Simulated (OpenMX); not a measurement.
# Al (Fm-3m) in OpenMX: further runs, part 2 of 2

OpenMX 3.8.5. The steps go on from the part before.

### 3 Single point, PBE, 16.60 Å³/atom

Al.dat reads:

```
System.CurrrentDirectory             ./
System.Name                          Al
DATA.PATH                            ./DFT_DATA13
level.of.stdout                      1
level.of.fileout                     0
Species.Number                       1
<Definition.of.Atomic.Species
  Al  Al7.0-s3p2d2           Al_PBE13
Definition.of.Atomic.Species>

Atoms.Number                         1
Atoms.SpeciesAndCoordinates.Unit     FRAC
<Atoms.SpeciesAndCoordinates
    1  Al    0.0000000000    0.0000000000    0.0000000000   1.500  1.500
Atoms.SpeciesAndCoordinates>

Atoms.UnitVectors.Unit               Ang
<Atoms.UnitVectors
     0.0000000000    2.0248050000    2.0248050000
     2.0248050000    0.0000000000    2.0248050000
     2.0248050000    2.0248050000    0.0000000000
Atoms.UnitVectors>

scf.XcType                           GGA-PBE
scf.SpinPolarization                 off
scf.ElectronicTemperature            580.226
scf.energycutoff                     300.0
scf.maxIter                          100
scf.EigenvalueSolver                 band
scf.Kgrid                            11 11 11
scf.Mixing.Type                      rmm-diisk
scf.Init.Mixing.Weight               0.05
scf.Min.Mixing.Weight                0.001
scf.Max.Mixing.Weight                0.3
scf.Mixing.History                   25
scf.Mixing.StartPulay                8
scf.criterion                        1.0e-8
MD.Type                              nomd
```

Potentials or basis: OpenMX 2013 PBE set, Al7.0-s3p2d2, fixed grid of 24 × 24 × 24 points.

Started as:

```sh
$ openmx Al.dat -nt 1 > Al.std
```

Al.out:

```text
Required cutoff energy (Ryd) for 3D-grids = 300.0000
      Used cutoff energy (Ryd) for 3D-grids = 291.2188, 291.2188, 291.2188
  Num. of grids of a-, b-, and c-axes = 24, 24, 24

  Num.Grid1.    24
  Num.Grid2.    24
  Num.Grid3.    24

  Cell_Volume =    112.040778228472 (Bohr^3)
  GridVol     =      0.008104801666 (Bohr^3)
  Cell vectors (bohr) of the grid cell (gtv)
    gtv_a =  0.000000000000,  0.159430276263,  0.159430276263
    gtv_b =  0.159430276263,  0.000000000000,  0.159430276263
    gtv_c =  0.159430276263,  0.159430276263,  0.000000000000
    |gtv_a| =  0.225468458944
    |gtv_b| =  0.225468458944
    |gtv_c| =  0.225468458944

***********************************************************

***********************************************************
                  SCF history at MD= 1
***********************************************************

   SCF=   1  NormRD=  1.000000000000  Uele= -1.014781347997
   SCF=   2  NormRD=  0.168637244804  Uele= -1.014988760808
   SCF=   3  NormRD=  0.159947642097  Uele= -1.015173806425
   SCF=   4  NormRD=  0.111847428450  Uele= -1.016109755961
   SCF=   5  NormRD=  0.078163771491  Uele= -1.016678278736
   SCF=   6  NormRD=  0.054605838227  Uele= -1.017035267176
   SCF=   7  NormRD=  0.038141751736  Uele= -1.017265266851
   SCF=   8  NormRD=  0.026640146407  Uele= -1.017416383082
   SCF=   9  NormRD=  0.000411782990  Uele= -1.017735104039
   SCF=  10  NormRD=  0.000009028649  Uele= -1.017731940240
   SCF=  11  NormRD=  0.000000549428  Uele= -1.017732156184
   SCF=  12  NormRD=  0.000000109374  Uele= -1.017732147379

***********************************************************
        Total energy (Hartree) at MD = 1
***********************************************************

  Uele.         -1.017732147379

  Ukin.          0.838576867987
  UH0.         -42.963498973049
  UH1.           0.002132704837
  Una.          -1.184718694425
  Unl.           0.410044854910
  Uxc0.         -0.552709161957
  Uxc1.         -0.552709161957
  Ucore.        41.661725101799
  Uhub.          0.000000000000
  Ucs.           0.000000000000
  Uzs.           0.000000000000
  Uzo.           0.000000000000
  Uef.           0.000000000000
  UvdW           0.000000000000
  Utot.         -2.341156461855

  Note:
[... 19 lines left out ...]
  (see also PRB 72, 045121(2005) for the energy contributions)

  Chemical potential (Hartree)      -0.175830254102

***********************************************************
           Eigenvalues (Hartree) of SCF KS-eq.
***********************************************************

   Chemical Potential (Hatree) =  -0.17583025410233
   Number of States            =   2.99999999999999
   Eigenvalues
              Up-spin           Down-spin

   kloop=0
   k1=  -0.45454 k2=  -0.45455 k3=  -0.45454

    1   -0.38336879911069  -0.38336879911069
    2   -0.29620601874012  -0.29620601874012
    3    0.23846154837152   0.23846154837152
    4    0.23846512754690   0.23846512754690
    5    0.26659520006283   0.26659520006283
    6    0.26659909704096   0.26659909704096
    7    0.37827774645052   0.37827774645052
    8    0.72304753356648   0.72304753356648
    9    0.72304925247063   0.72304925247063
   [... 10 higher levels ...]

   kloop=1
   k1=  -0.45454 k2=  -0.45455 k3=  -0.36363

    1   -0.40193741486311  -0.40193741486311
    2   -0.25710755459505  -0.25710755459505
    3    0.17031434751943   0.17031434751943
    4    0.17177648029490   0.17177648029490
    5    0.23868781150020   0.23868781150020
    6    0.35364298918808   0.35364298918808
    7    0.43816742054914   0.43816742054914
    8    0.62635717895856   0.62635717895856
    9    0.73989013459397   0.73989013459397
   [... 10 higher levels ...]

   [... 663 further k-points ...]

   kloop=665
   k1=   0.00000 k2=  -0.00000 k3=   0.00000

    1   -0.58574021516938  -0.58574021516938
    2    0.28596971915469   0.28596971915469
    3    0.28598570319552   0.28598570319552
    4    0.28598570588337   0.28598570588337
    5    0.35814285811944   0.35814285811944
    6    0.35833976957345   0.35833976957345
    7    0.35833977232268   0.35833977232268
    8    0.53506942234432   0.53506942234432
    9    0.53506943497910   0.53506943497910
   [... 10 higher levels ...]

***********************************************************
                   Mulliken populations
***********************************************************

  Total spin moment (muB)   0.000000000

                    Up spin      Down spin     Sum           Diff
      1   Al      1.500000000  1.500000000   3.000000000   0.000000000

 Sum of MulP: up   =     1.50000 down          =     1.50000
              total=     3.00000 ideal(neutral)=     3.00000

  Decomposed Mulliken populations

    1   Al          Up spin      Down spin     Sum           Diff
            multiple
  s           0    0.554922034  0.554922034   1.109844068   0.000000000
   sum over m      0.554922034  0.554922034   1.109844068   0.000000000
  s           1    0.001086583  0.001086583   0.002173166   0.000000000
   sum over m      0.001086583  0.001086583   0.002173166   0.000000000
  s           2    0.000667466  0.000667466   0.001334932   0.000000000
   sum over m      0.000667466  0.000667466   0.001334932   0.000000000
   sum over m+mul  0.556676083  0.556676083   1.113352166   0.000000000
  px          0    0.246301487  0.246301487   0.492602974   0.000000000
  py          0    0.246300947  0.246300947   0.492601894   0.000000000
  pz          0    0.246300717  0.246300717   0.492601435   0.000000000
   sum over m      0.738903151  0.738903151   1.477806303   0.000000000
  px          1   -0.008429485 -0.008429485  -0.016858970   0.000000000
  py          1   -0.008429436 -0.008429436  -0.016858873   0.000000000
  pz          1   -0.008429422 -0.008429422  -0.016858844   0.000000000
   sum over m     -0.025288343 -0.025288343  -0.050576687   0.000000000
   sum over m+mul  0.713614808  0.713614808   1.427229616   0.000000000
  d3z^2-r^2   0    0.035069002  0.035069002   0.070138003   0.000000000
  dx^2-y^2    0    0.035069269  0.035069269   0.070138538   0.000000000
  dxy         0    0.051811382  0.051811382   0.103622763   0.000000000
  dxz         0    0.051811476  0.051811476   0.103622952   0.000000000
  dyz         0    0.051811664  0.051811664   0.103623327   0.000000000
   sum over m      0.225572792  0.225572792   0.451145585   0.000000000
  d3z^2-r^2   1    0.000631451  0.000631451   0.001262902   0.000000000
  dx^2-y^2    1    0.000631577  0.000631577   0.001263153   0.000000000
  dxy         1    0.000957710  0.000957710   0.001915419   0.000000000
  dxz         1    0.000957772  0.000957772   0.001915544   0.000000000
  dyz         1    0.000957808  0.000957808   0.001915615   0.000000000
   sum over m      0.004136317  0.004136317   0.008272633   0.000000000
   sum over m+mul  0.229709109  0.229709109   0.459418218   0.000000000

***********************************************************
       xyz-coordinates (Ang) and forces (Hartree/Bohr)
***********************************************************

<coordinates.forces
  1
    1    Al     0.00000   0.00000   0.00000   0.000000000000  0.000000000000  0.000000000000
coordinates.forces>

***********************************************************
       Fractional coordinates of the final structure
***********************************************************

     1     Al     0.00000000000000   0.00000000000000   0.00000000000000
```

What came out:

* Free energy: -63.7101 eV
* Band gap on the k mesh: none (metal or under the smearing width)

Caveat: the basis of atomic orbitals isn't converged, which shifts pressures, moduli and gaps.

### 4 Single point, PBE, 16.27 Å³/atom (volume scaled by 0.98)

Al.dat: that of step 3 with these lines changed.

```diff
@@ -18,5 +18,5 @@
 <Atoms.UnitVectors
-     0.0000000000    2.0248050000    2.0248050000
-     2.0248050000    0.0000000000    2.0248050000
-     2.0248050000    2.0248050000    0.0000000000
+     0.0000000000    2.0112152952    2.0112152952
+     2.0112152952    0.0000000000    2.0112152952
+     2.0112152952    2.0112152952    0.0000000000
 Atoms.UnitVectors>
@@ -26,3 +26,2 @@
 scf.ElectronicTemperature            580.226
-scf.energycutoff                     300.0
 scf.maxIter                          100
@@ -38 +37,3 @@
 MD.Type                              nomd
+scf.Ngrid                            24 24 24
+scf.energycutoff                     300.0
```

Started as:

```sh
$ openmx Al.dat -nt 1 > Al.std
```

The run converged. Its results:

```yaml
Free_energy: -63.7115 eV
Band_gap_on_the_k_mesh: none (metal or under the smearing width)
```

Caveat: the basis of atomic orbitals isn't converged, which shifts pressures, moduli and gaps.

### 5 Single point, PBE, 16.93 Å³/atom (volume scaled by 1.02)

Al.dat: that of step 4 with these lines changed.

```diff
@@ -18,5 +18,5 @@
 <Atoms.UnitVectors
-     0.0000000000    2.0112152952    2.0112152952
-     2.0112152952    0.0000000000    2.0112152952
-     2.0112152952    2.0112152952    0.0000000000
+     0.0000000000    2.0382146954    2.0382146954
+     2.0382146954    0.0000000000    2.0382146954
+     2.0382146954    2.0382146954    0.0000000000
 Atoms.UnitVectors>
```

Started as:

```sh
$ openmx Al.dat -nt 1 > Al.std
```

Results (log left out):

| Item | Value |
| --- | --- |
| Free energy | -63.7055 eV |
| Band gap on the k mesh | none (metal or under the smearing width) |

Caveat: the basis of atomic orbitals isn't converged, which shifts pressures, moduli and gaps.

### 6 Single point, PBE, 15.94 Å³/atom (volume scaled by 0.96)

Al.dat: that of step 5 with these lines changed.

```diff
@@ -18,5 +18,5 @@
 <Atoms.UnitVectors
-     0.0000000000    2.0382146954    2.0382146954
-     2.0382146954    0.0000000000    2.0382146954
-     2.0382146954    2.0382146954    0.0000000000
+     0.0000000000    1.9974394157    1.9974394157
+     1.9974394157    0.0000000000    1.9974394157
+     1.9974394157    1.9974394157    0.0000000000
 Atoms.UnitVectors>
```

Potentials or basis: OpenMX 2013 PBE set, Al7.0-s3p2d2, fixed grid of 24 × 24 × 24 points.

Started as:

```sh
$ openmx Al.dat -nt 1 > Al.std
```

The run converged. Its results:

* Free energy: -63.7093 eV
* Band gap on the k mesh: none (metal or under the smearing width)

Caveat: the basis of atomic orbitals isn't converged, which shifts pressures, moduli and gaps.

### 7 Single point, PBE, 17.27 Å³/atom (volume scaled by 1.04)

Al.dat: that of step 6 with these lines changed.

```diff
@@ -18,5 +18,5 @@
 <Atoms.UnitVectors
-     0.0000000000    1.9974394157    1.9974394157
-     1.9974394157    0.0000000000    1.9974394157
-     1.9974394157    1.9974394157    0.0000000000
+     0.0000000000    2.0514502267    2.0514502267
+     2.0514502267    0.0000000000    2.0514502267
+     2.0514502267    2.0514502267    0.0000000000
 Atoms.UnitVectors>
```

Started as:

```sh
$ openmx Al.dat -nt 1 > Al.std
```

It converged, with:

| Quantity | Value |
| --- | --- |
| Free energy | -63.6982 eV |
| Band gap on the k mesh | none (metal or under the smearing width) |

Caveat: the basis of atomic orbitals isn't converged, which shifts pressures, moduli and gaps.

### 8 Single point, PBE, 15.61 Å³/atom (volume scaled by 0.94)

Al.dat: that of step 7 with these lines changed.

```diff
@@ -18,5 +18,5 @@
 <Atoms.UnitVectors
-     0.0000000000    2.0514502267    2.0514502267
-     2.0514502267    0.0000000000    2.0514502267
-     2.0514502267    2.0514502267    0.0000000000
+     0.0000000000    1.9834708509    1.9834708509
+     1.9834708509    0.0000000000    1.9834708509
+     1.9834708509    1.9834708509    0.0000000000
 Atoms.UnitVectors>
```

Started as:

```sh
$ openmx Al.dat -nt 1 > Al.std
```

It converged, with:

```
Free energy            : -63.7032 eV
Band gap on the k mesh : none (metal or under the smearing width)
```

Caveat: the basis of atomic orbitals isn't converged, which shifts pressures, moduli and gaps.

### 9 Single point, PBE, 17.60 Å³/atom (volume scaled by 1.06)

Al.dat: that of step 8 with these lines changed.

```diff
@@ -18,5 +18,5 @@
 <Atoms.UnitVectors
-     0.0000000000    1.9834708509    1.9834708509
-     1.9834708509    0.0000000000    1.9834708509
-     1.9834708509    1.9834708509    0.0000000000
+     0.0000000000    2.0645171409    2.0645171409
+     2.0645171409    0.0000000000    2.0645171409
+     2.0645171409    2.0645171409    0.0000000000
 Atoms.UnitVectors>
```

Potentials or basis: OpenMX 2013 PBE set, Al7.0-s3p2d2, fixed grid of 24 × 24 × 24 points.

Started as:

```sh
$ openmx Al.dat -nt 1 > Al.std
```

It converged, with:

* Free energy: -63.6885 eV
* Band gap on the k mesh: none (metal or under the smearing width)

Caveat: the basis of atomic orbitals isn't converged, which shifts pressures, moduli and gaps.

### 10 Equation of state, PBE

Potentials or basis: OpenMX 2013 PBE set, Al7.0-s3p2d2, fixed grid of 24 × 24 × 24 points.

This step only gathers the single runs of the series.

What came out:

* Equilibrium volume: 16.30 Å³/atom
* Bulk modulus: 83 GPa
* Pressure derivative of the bulk modulus: 4.9

Energy against volume, from the lowest point:
| volume (Å³/atom) | energy (meV/atom) |
| --- | --- |
| 15.607 | 8.24 |
| 15.939 | 2.15 |
| 16.271 | 0.00 |
| 16.603 | 1.42 |
| 16.935 | 5.95 |
| 17.267 | 13.25 |
| 17.599 | 23.02 |

Caveat: volumes in these bases differ from converged ones by about 1 %, for some elements by several; the basis of atomic orbitals isn't converged, which shifts pressures, moduli and gaps.

### 11 How close it comes

Step 10. Measured bulk modulus of Al: 76.9 GPa (quoted in “The interpretation of polycrystalline coherent inelastic neutron scattering from aluminium”, 2013, pmc:3831299). This calculation gives 83 GPa (+7.5 %). The fit is for a static lattice scaled at fixed shape and fixed fractional positions.
